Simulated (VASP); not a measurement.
SrB6:

```
Sr B
1.0
     4.19000    0.00000    0.00000
     0.00000    4.19000    0.00000
     0.00000    0.00000    4.19000
Sr B
1 6
Direct
  0.00000 0.00000 0.00000
  0.50000 0.79300 0.50000
  0.50000 0.20700 0.50000
  0.79300 0.50000 0.50000
  0.20700 0.50000 0.50000
  0.50000 0.50000 0.79300
  0.50000 0.50000 0.20700
```

Program: VASP 6.6.1. Alike in all runs: task band structure; no spin polarisation; cell as given; k mesh 6 × 6 × 6; cutoff (eV) 520; smearing gaussian 0.02 eV.

Question: Order these runs on this cell by their pressure, lowest first.
A. level LDA; potentials or basis VASP PAW LDA potentials, release 64 (Sr_sv, B)
B. level PBE; potentials or basis VASP PAW PBE potentials, release 64 (Sr_sv, B)
C. level PBEsol; potentials or basis VASP PAW PBE potentials, release 64 (Sr_sv, B)

Answer: A (-4.4 GPa), C (-0.1 GPa), B (2.3 GPa).

Caveats: the PAW data sets were made with another functional, which shifts forces and pressure a little (some runs).

Wall times with 7 atoms in the input: LDA band structure, 37 s; PBE band structure, 41 s; PBEsol band structure, 42 s. They ran on 2 MPI ranks of Intel Xeon Platinum 8259CL (Skylake/Cascade Lake). Each time covers all that its run computed. The hosts were shared with other jobs.
